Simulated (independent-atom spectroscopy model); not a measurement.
Simulated without chemical shifts from Dirac-Slater cross sections, dipole angular factors and TPP-2M paths; analyser transmission is flat. The TPP-2M gap parameter is set to 0, which shortens the paths if the solid is an insulator. Listed are full shells bound by more than 14 eV, with kinetic energy above 150 eV and area above 1 % of the strongest (a doublet is listed only if both partners pass the cuts on binding and kinetic energy, and then whole if its stronger partner passes 1 %); Auger lines and the 2s levels of N, O and F are left out, and shallow levels are bands in real solids. Conditions: photon energy 1253.6 eV, 45° between source and analyser; density 5.402 g/cm³.

Q: Which composition gives this spectrum?

```csv
binding energy (eV),relative intensity
18.3,2.4
24.1,6.0
30.3,2.8
34.8,1.5
52.0,2.9
182.4,82.5
191.2,56.8
294.6,14.4
297.3,7.4
339.7,37.9
378.6,9.2
388.7,15.0
480.5,11.5
685.4,100.0
```

In this model the signal per atom, relative to the largest, is 0.350 for the peak at 294.6, 1.00 for the peak at 182.4, 0.346 for the peak at 685.4.

A. KYb₃F₁₀
B. K₂Yb₄F₇
C. K₂Yb₃F₇
D. KYb₂F₇

A: D. Assignments: 18.3 K 3p, 24.1 Yb 5p3/2, 30.3 Yb 5p1/2, 34.8 K 3s, 52.0 Yb 5s, 182.4 Yb 4d5/2, 191.2 Yb 4d3/2, 294.6 K 2p3/2, 297.3 K 2p1/2, 339.7 Yb 4p3/2, 378.6 K 2s, 388.7 Yb 4p1/2, 480.5 Yb 4s, 685.4 F 1s. Intensity over signal per atom gives K 14.4/0.350 ≈ 41, Yb 82.5/1.00 ≈ 82, F 100.0/0.346 ≈ 290, in the ratio 1 : 2 : 7.
